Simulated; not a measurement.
**GaAs, one cell by several methods**

```
Ga As
1.0
     0.00000    2.82685    2.82685
     2.82685    0.00000    2.82685
     2.82685    2.82685    0.00000
Ga As
1 1
Cartesian
  0.2000 0.0000 0.0000
  4.2403 4.2403 4.2403
```

Atoms are numbered in the order listed.

The cell is COD entry 9008845, as deposited and not checked against the literature; nothing was relaxed. The listed cell was then made from it by scaling, straining or moving an atom.

All numbers are computed: DFT, PBE, PAW with the program's default frozen-core files, scalar-relativistic; DFT, PBE, all-electron PAW with datasets made for the crystal, scalar-relativistic; DFT, PBE, all-electron LAPW, scalar-relativistic.

For PAW: a Γ-centred 10×10×10 k mesh, Fermi–Dirac smearing of 0.08 eV, cutoff 420 eV, no spin polarisation. The crystal-made all-electron datasets (AE datasets) take a cutoff of 240 eV at this cell. LAPW targets a basis error of 1 meV/atom. The runs share mesh, smearing and spin set-up. Plane-wave (PAW) pressures include the program's estimate of the Pulay term.

Stress and pressure are positive in compression.

The change that made this cell: atom 1 (Ga) moved by (0.2000, 0.0000, 0.0000) Å.

In a metal, gradients converge slowly with the k mesh: the values move by tens of per cent from one mesh to another, at times in sign, so only the comparison on one mesh counts.

```json
{"quantity": "pressure (GPa)", "PAW": "4.48", "AE datasets": "4.47", "LAPW": "4.47"}
{"quantity": "stress xx (GPa)", "PAW": "3.46", "AE datasets": "3.46", "LAPW": "3.46"}
{"quantity": "stress yy (GPa)", "PAW": "4.98", "AE datasets": "4.98", "LAPW": "4.98"}
{"quantity": "stress zz (GPa)", "PAW": "4.98", "AE datasets": "4.98", "LAPW": "4.98"}
{"quantity": "stress yz (GPa)", "PAW": "-5.67", "AE datasets": "-5.66", "LAPW": "-5.66"}
{"quantity": "force on Ga1, x (eV/Å)", "PAW": "-1.831", "AE datasets": "-1.830", "LAPW": "-1.829"}
{"quantity": "force on As2, x (eV/Å)", "PAW": "1.831", "AE datasets": "1.830", "LAPW": "1.829"}
{"quantity": "field gradient Vzz at Ga1 (10²¹ V/m²)", "PAW": "-5.77", "AE datasets": "-5.79", "LAPW": "–"}
{"quantity": "field gradient Vzz at As2 (10²¹ V/m²)", "PAW": "-1.91", "AE datasets": "-1.90", "LAPW": "–"}
```

PAW's pressure differs from the LAPW value by about 0.01 GPa or less. Datasets made for the crystal and LAPW share parts of one code, so their agreement isn't an independent check.

Cost: 3 timed runs behind this (inputs of 2 atoms) took 17 s to 1.7 min of wall time each, on one thread (processor not recorded). The program was a development build.
